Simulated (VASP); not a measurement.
# TlCl: single point with PBE+D3(BJ)

Crystal: TlCl.

```
CELL_PARAMETERS angstrom
0.00000 3.10007 3.10007
3.10007 0.00000 3.10007
3.10007 3.10007 0.00000
ATOMIC_POSITIONS crystal
Tl 0.00000 0.00000 0.00000
Cl 0.50000 0.50000 0.50000
```

The cell comes from a database or a generator and needn't be the stable form of this composition.

* Program: VASP 6.6.1
* Task: single point
* Functional: PBE
* Dispersion: D3(BJ)
* Potentials or basis: VASP PAW PBE potentials, release 64 (Tl_d, Cl)
* Cutoff: 520 eV
* k mesh: 8 × 8 × 8
* Occupations: gaussian, width 0.01 eV
* Spin: no spin polarisation
* Dipole correction: no
* Further INCAR settings: ALGO = Fast; EDIFF = 1e-07; NBANDS = 17

| Quantity | Value |
| --- | --- |
| Pressure | 2.9 GPa |
| Band gap on the k mesh | 1.98 eV, direct |
| Dispersion energy per atom | -0.235 eV |

Levels at points of the mesh, in eV from the valence-band top:
```
           k point  band 7  band 8  band 9  band 10  band 11  band 12  band 13  band 14
(0.00, 0.00, 0.00)   -4.31   -2.49   -2.49    -2.49     7.13     7.13     7.13     8.67
(0.50, 0.00, 0.00)   -5.77   -2.24   -2.24     0.00     1.98     4.51     4.51     9.50
(0.50, 0.50, 0.00)   -3.94   -3.81   -3.03    -3.03     5.02     6.08     6.39     6.39
```

Run time: 19 s on 1 thread of Intel(R) Xeon(R) 6975P-C (Granite Rapids) (shared host), peak memory 0.22 GiB.

Caveat: spin-orbit coupling is left out, which as a rule narrows the gap of such compounds by several tenths of an eV. A k mesh can miss the band edges.
